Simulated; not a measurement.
**LaC6N9: 139La NMR of the central transition**

Cell: a computed structure from the Materials Project (it need not be an observed phase), taken as it stands.

```cif
data_LaC6N9
_symmetry_space_group_name_H-M 'Cmcm'
_symmetry_Int_Tables_number 63
_cell_length_a 7.9737
_cell_length_b 11.6931
_cell_length_c 10.3524
_cell_angle_alpha 90.000
_cell_angle_beta 90.000
_cell_angle_gamma 90.000
loop_
_atom_site_label
_atom_site_type_symbol
_atom_site_symmetry_multiplicity
_atom_site_Wyckoff_symbol
_atom_site_fract_x
_atom_site_fract_y
_atom_site_fract_z
La La 4 c 0.5000 0.7846 0.2500
C3 C 8 g 0.6412 0.9156 0.7500
C4 C 16 h 0.6419 0.6451 0.9491
N15 N 16 h 0.2757 0.1360 0.9039
N17 N 4 c 0.5000 0.9709 0.7500
N19 N 8 g 0.7730 0.8719 0.7500
N23 N 8 f 0.5000 0.3409 0.5085
```

One atom of each set is listed; the run and its k-mesh use a cell of 32 atoms with edges of 7.08, 7.08, 10.35 Å.

Computed with an electronic-structure code: DFT, PBE, plane waves and PAW, scalar-relativistic, 420 eV cutoff, Γ-centred 4×4×3 k-points, Fermi–Dirac smearing 0.02 eV.

139La has I = 7/2 and Q = 206.0 mb (Pyykkö 2018); at 28.2 T its Larmor frequency is ν₀ = 170.9 MHz (from the bare nuclear moment; shielding lowers the observed one by a per cent or two). Only the quadrupole interaction is simulated: positions count from each site's isotropic chemical shift, and shift anisotropy, dipolar and J coupling are left out.

Simulated pattern of one La site (static powder, Gaussian broadening 10 kHz):

```json
{"offset (kHz)": "-205.1", "height": "0"}
{"offset (kHz)": "-196.9", "height": "1"}
{"offset (kHz)": "-188.6", "height": "15"}
{"offset (kHz)": "-180.4", "height": "41"}
{"offset (kHz)": "-172.2", "height": "47"}
{"offset (kHz)": "-163.9", "height": "49"}
{"offset (kHz)": "-155.7", "height": "51"}
{"offset (kHz)": "-147.5", "height": "54"}
{"offset (kHz)": "-139.2", "height": "57"}
{"offset (kHz)": "-131.0", "height": "61"}
{"offset (kHz)": "-122.7", "height": "66"}
{"offset (kHz)": "-114.5", "height": "73"}
{"offset (kHz)": "-106.3", "height": "88"}
{"offset (kHz)": "-98.0", "height": "100"}
{"offset (kHz)": "-89.8", "height": "83"}
{"offset (kHz)": "-81.5", "height": "72"}
{"offset (kHz)": "-73.3", "height": "66"}
{"offset (kHz)": "-65.1", "height": "62"}
{"offset (kHz)": "-56.8", "height": "60"}
{"offset (kHz)": "-48.6", "height": "58"}
{"offset (kHz)": "-40.4", "height": "57"}
{"offset (kHz)": "-32.1", "height": "56"}
{"offset (kHz)": "-23.9", "height": "55"}
{"offset (kHz)": "-15.6", "height": "55"}
{"offset (kHz)": "-7.4", "height": "55"}
{"offset (kHz)": "0.8", "height": "52"}
{"offset (kHz)": "9.1", "height": "45"}
{"offset (kHz)": "17.3", "height": "46"}
{"offset (kHz)": "25.5", "height": "48"}
{"offset (kHz)": "33.8", "height": "52"}
{"offset (kHz)": "42.0", "height": "58"}
{"offset (kHz)": "50.3", "height": "68"}
{"offset (kHz)": "58.5", "height": "90"}
{"offset (kHz)": "66.7", "height": "95"}
{"offset (kHz)": "75.0", "height": "63"}
{"offset (kHz)": "83.2", "height": "51"}
{"offset (kHz)": "91.4", "height": "41"}
{"offset (kHz)": "99.7", "height": "14"}
{"offset (kHz)": "107.9", "height": "1"}
{"offset (kHz)": "116.2", "height": "0"}
```

Q: Which |C_Q| and η does the pattern imply?

A: The pattern spans 284 kHz before broadening and its centre of gravity is at -44.2 kHz, which fixes P_Q; the places of the horns and steps fix η. That gives P_Q = 54.4 MHz, |C_Q| = 53.6 MHz and η = 0.31. The sign of C_Q can't be read from the pattern.

The largest force is 0.4 eV/Å, so the atoms aren't at the calculated equilibrium and relaxing them would move these values. Without spin–orbit coupling (the program notes it for La) the gradients can shift by some per cent, and by up to a factor of two, as the program warns.

The run took 1.9 min of wall time (1.9 min of CPU time) and 1.1 GiB at its peak, on 1 thread of Arm Neoverse V1 (aarch64; 8 cores open to the job, memory cap 3.0 GiB, no GPU), a shared host with a load of 0.4 a core.
